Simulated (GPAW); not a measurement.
Mo:

```
Mo
1.0
     2.75460    0.00000    0.00000
    -0.89173    2.52797    0.00000
    -0.97590   -1.21944    2.28212
Mo
1
Direct
  0.00068 0.00146 0.00097
```

The cell isn't the ideal one: cell strained at random at fixed volume.

- Program: GPAW 26.7.0
- Task: relaxation of cell and atoms
- Functional: PBE
- Dispersion: D3M(BJ)
- Potentials or basis: PAW data sets generated in the run's folder for this functional
- Cutoff: 600 eV
- Basis: pw
- k mesh: 6 × 6 × 6
- Occupations: fermi-dirac, width 0.05 eV
- Spin: collinear spin, random start
- Starting moments: [1.03] μB
- Hubbard terms: Mo d U = 5 eV

At the start: pressure -17.2 GPa; volume 15.89 Å³/atom.

Problem. How do energy, volume and symmetry change on relaxing?

Solution. Over 5 steps the energy falls by 84.6 meV/atom and the volume is 14.78 Å³/atom (-7.0 %); space group Im-3m (No. 229, to 0.05 Å); moment 0.04 μB per cell.

Step by step:
```
step  energy change (eV)  largest force (eV/Å)  pressure (GPa)  volume (Å³)
   1              0.0000                0.0000          -17.25        15.89
   2             -0.0779                0.0000            0.22        14.77
   3             -0.0831                0.0000            0.86        14.73
   4             -0.0846                0.0000            0.06        14.77
   5             -0.0846                0.0000            0.00        14.78
```

Final structure:
```
CELL_PARAMETERS angstrom
2.67737 -0.01823 0.02684
-0.88343 2.52658 -0.03377
-0.91822 -1.23219 2.19272
ATOMIC_POSITIONS crystal
Mo 0.00068 0.00146 0.00097
```

Caveat: the k mesh is coarse (spacing up to 0.47 Å⁻¹), so the values aren't converged; each step starts from the last one's moments, so a moment once lost doesn't come back; the real-space grid changes only in steps as the cell moves; pairwise dispersion overbinds metals, which lowers pressure and volume; the U is typed as a test and isn't derived for this compound.

Timing: the GPAW run behind this took 11 min (wall time) on one thread of Arm Neoverse V1. The host was shared, so the time is rough.
